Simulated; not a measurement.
The system is CuCl2.

```xyz
3
Lattice="-2.2549 2.2549 6.8599 2.2549 -2.2549 6.8599 2.2549 2.2549 -6.8599" Properties=species:S:1:pos:R:3 pbc="T T T"
Cu    0.0000    0.0000    0.0000
Cl    2.2549    0.0000    0.0000
Cl    0.0000    2.2549    0.0000
```

Measurements of this composition are mostly on another form, of space group No. 12.

Program: an electronic-structure code. Alike in all runs: potentials or basis built-in PAW; no spin polarisation; cell as given; k mesh 8 × 8 × 8.

Q: Order these runs on this cell by their pressure, lowest first.
A. level LDA; cutoff (eV) 420; smearing fermi-dirac 0.05 eV; points for each segment of the path 14
B. level RPBE+U; U Cu d U = 5 eV; cutoff (eV) 420; smearing tetrahedron; hubbard projectors ortho-atomic (the default); double counting fll (the default)
C. level r2SCAN+D4+U; U Cu d U = 1 eV; cutoff (eV) 500; smearing gaussian 0.1 eV; hubbard projectors ortho-atomic (the default); double counting fll (the default)

A: A (-1.9 GPa), C (-0.4 GPa), B (1.5 GPa).

Caveats: an odd number of electrons without spin polarisation forces a metal; a magnetic or distorted state may lie lower; the run has no spin polarisation; the PAW data sets come from PBE, with cores solved anew for the run's functional, which leaves a small shift of forces and pressure; U without spin polarisation on a metal has little footing (some runs); with tetrahedron occupations forces and stress needn't match the slope of the energy (some runs).

Runs at the PBE level aren't shown here.

Run times: 3 timed runs behind this (inputs of 3 atoms) took 6.9 to 17 s of wall time each, on 2 threads of AMD EPYC 7R43 (Zen 3) or Intel Xeon Platinum 8259CL (Skylake/Cascade Lake). For example: RPBE+U single point, 6.9 s; LDA band structure, 12 s. Each time covers all that its run computed. The hosts were shared, so the times are rough. The program was a development build.
